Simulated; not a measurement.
**K2TiTe3O12: Quadrupolar parameters**

The cell is a computed structure from the Materials Project (it need not be an observed phase).

```cif
data_K2TiTe3O12
_symmetry_space_group_name_H-M 'C2'
_symmetry_Int_Tables_number 5
_cell_length_a 12.4746
_cell_length_b 7.2566
_cell_length_c 7.2174
_cell_angle_alpha 90.000
_cell_angle_beta 124.914
_cell_angle_gamma 90.000
loop_
_atom_site_label
_atom_site_type_symbol
_atom_site_symmetry_multiplicity
_atom_site_Wyckoff_symbol
_atom_site_fract_x
_atom_site_fract_y
_atom_site_fract_z
K K 4 c 0.1405 0.9667 0.3877
Ti Ti 2 a 0.5000 0.9973 0.0000
Te4 Te 4 c 0.2502 0.2489 0.9993
Te6 Te 2 b 0.5000 0.9984 0.5000
O7 O 4 c 0.8266 0.9993 0.0733
O8 O 4 c 0.4333 0.0015 0.6794
O9 O 4 c 0.6280 0.8074 0.0679
O10 O 4 c 0.6264 0.1987 0.6740
O11 O 4 c 0.6268 0.1930 0.0667
O12 O 4 c 0.6277 0.8006 0.6732
```

One atom of each set is listed; the run and its k-mesh use a cell of 18 atoms with edges of 7.22, 7.22, 7.22 Å.

Method: Kohn–Sham DFT, PBE, plane waves and PAW, scalar-relativistic, 420 eV cutoff, Γ-centred 4×4×4 k-points, Fermi–Dirac smearing 0.02 eV.

V_zz is the principal component of the electric field gradient with the largest magnitude, η = (V_xx − V_yy)/V_zz and C_Q = eQV_zz/h.

³⁹K: I = 3/2, Q = 60.30 mb; 49Ti: I = 7/2, Q = 247.0 mb; O-17: I = 5/2, Q = -25.58 mb. Q values from Pyykkö, Mol. Phys. 116, 1328 (2018).

Task: What field gradients does the calculation give at each kind of site?

Result: 

```json
{"site": "K", "atoms": "2", "first shell": "3 O at 2.92–3.01 Å; also 4 O at 3.22–3.39 Å", "V_xx, V_yy, V_zz (10²¹ V/m²)": "-0.025, -0.20, 0.23", "η": "0.78", "C_Q (MHz)": "0.330"}
{"site": "Ti", "atoms": "1", "first shell": "6 O at 1.95–1.97 Å", "V_xx, V_yy, V_zz (10²¹ V/m²)": "0.55, 0.59, -1.14", "η": "0.04", "C_Q (MHz)": "-6.78"}
{"site": "Te4", "atoms": "2", "first shell": "6 O at 1.89–1.98 Å", "V_xx, V_yy, V_zz (10²¹ V/m²)": "6.07, 9.49, -15.56", "η": "0.22", "C_Q (MHz)": "–"}
{"site": "Te6", "atoms": "1", "first shell": "6 O at 1.90–1.98 Å", "V_xx, V_yy, V_zz (10²¹ V/m²)": "5.93, 9.24, -15.17", "η": "0.22", "C_Q (MHz)": "–"}
{"site": "O7", "atoms": "2", "first shell": "2 Te at 1.97–1.98 Å, angle 133°; also 1 K at 3.22 Å", "V_xx, V_yy, V_zz (10²¹ V/m²)": "-1.91, -11.75, 13.66", "η": "0.72", "C_Q (MHz)": "-8.45"}
{"site": "O8", "atoms": "2", "first shell": "1 Te at 1.90 Å, 1 Ti at 1.96 Å, angle 139°; also 1 K at 3.01 Å", "V_xx, V_yy, V_zz (10²¹ V/m²)": "-5.47, -7.72, 13.18", "η": "0.17", "C_Q (MHz)": "-8.15"}
{"site": "O9", "atoms": "2", "first shell": "1 Te at 1.90 Å, 1 Ti at 1.95 Å, angle 139°; also 1 K at 3.32 Å", "V_xx, V_yy, V_zz (10²¹ V/m²)": "-5.50, -7.65, 13.15", "η": "0.16", "C_Q (MHz)": "-8.13"}
{"site": "O10", "atoms": "2", "first shell": "2 Te at 1.98 Å, angle 133°; also 1 K at 2.92 Å", "V_xx, V_yy, V_zz (10²¹ V/m²)": "-1.89, -11.61, 13.50", "η": "0.72", "C_Q (MHz)": "-8.35"}
{"site": "O11", "atoms": "2", "first shell": "1 Te at 1.89 Å, 1 Ti at 1.97 Å, angle 138°; also 1 K at 2.98 Å", "V_xx, V_yy, V_zz (10²¹ V/m²)": "-5.56, -7.77, 13.33", "η": "0.17", "C_Q (MHz)": "-8.25"}
{"site": "O12", "atoms": "2", "first shell": "2 Te at 1.97 Å, angle 133°; also 1 K at 3.24 Å", "V_xx, V_yy, V_zz (10²¹ V/m²)": "-1.87, -11.71, 13.58", "η": "0.73", "C_Q (MHz)": "-8.40"}
```

At O7, O10 and O12 V_zz runs parallel to the line that joins its two neighbours (within 1°) in each case.

Te has no stable isotope with a ground-state quadrupole moment in the table, so no C_Q is given.

Without spin–orbit coupling the gradients at and beside Te can be off by some per cent, at some sites by more.

The run behind this (18 atoms in its input) needed 1.8 min of wall time on one thread of Arm Neoverse V1. Launch command: `dft run input.yaml --threads 1 --pin off --max-ram 2560MiB --backend cpu --events-out ev --progress --plain --runs-dir out`. The host was shared, so the time is rough. The program was a development build.
